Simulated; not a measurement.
**What DFT gives for YbMg$_{2}$**

```
CELL_PARAMETERS angstrom
6.19093 0.00000 0.00000
-3.09546 5.36150 0.00000
0.00000 0.00000 10.03064
ATOMIC_POSITIONS crystal
Mg 0.83040 0.66080 0.25000
Mg 0.16960 0.83040 0.75000
Mg 0.33920 0.16960 0.25000
Mg 0.16960 0.33920 0.75000
Mg 0.83040 0.16960 0.25000
Mg 0.66080 0.83040 0.75000
Yb 0.33330 0.66670 0.06146
Yb 0.66660 0.33330 0.56146
Yb 0.33330 0.66670 0.43854
Yb 0.66670 0.33340 0.93854
Mg 0.00000 0.00000 0.00000
Mg 0.00000 0.00000 0.50000
```

Level: PBE, no spin polarisation; 420 eV; 5×5×3 Γ-centred mesh; fermi-dirac occupations (width 0.1 eV); the program, fixed geometry.

Task: What is the formation energy?

Result: -0.09 eV an atom against the elements' usual phases (free molecules for gases, crystals otherwise, with no correction for O₂ or N₂), so it is bound against them; other compounds may still compete. Relaxing would lower it.

Task: Metal or insulator?

Result: It is a metal, with about 11 states/eV a cell as the mean within 0.25 eV of the Fermi level.

Task: Are the atoms at rest?

Result: Nearly at rest: the largest force is 0.009 eV/Å.

Task: What do density and ELF say about some of the short contacts?

Result: Mg–Mg at 3.04 Å: least valence density 0.11 e/Å³ and ELF 0.61 there. Mg–Yb at 3.58 Å: least valence density 0.08 e/Å³ and ELF 0.30 there. Yb–Yb at 3.78 Å: least valence density 0.06 e/Å³ and ELF 0.13 there. Both are smooth PAW fields, read partly inside the augmentation spheres.

Origin: a database entry at a rescaled volume. Caveats: no spin polarisation, so a magnetic state may lie lower; f levels without a U or exact exchange are poorly placed.

Cost: the run behind this (12 atoms in its input) needed 3.8 min of wall time on one thread (processor not recorded). The command was `dft run input.yaml --threads 1 --pin off --max-ram 2560MiB --backend cpu --events-out ev --progress --plain --runs-dir out`. The program was a development build.
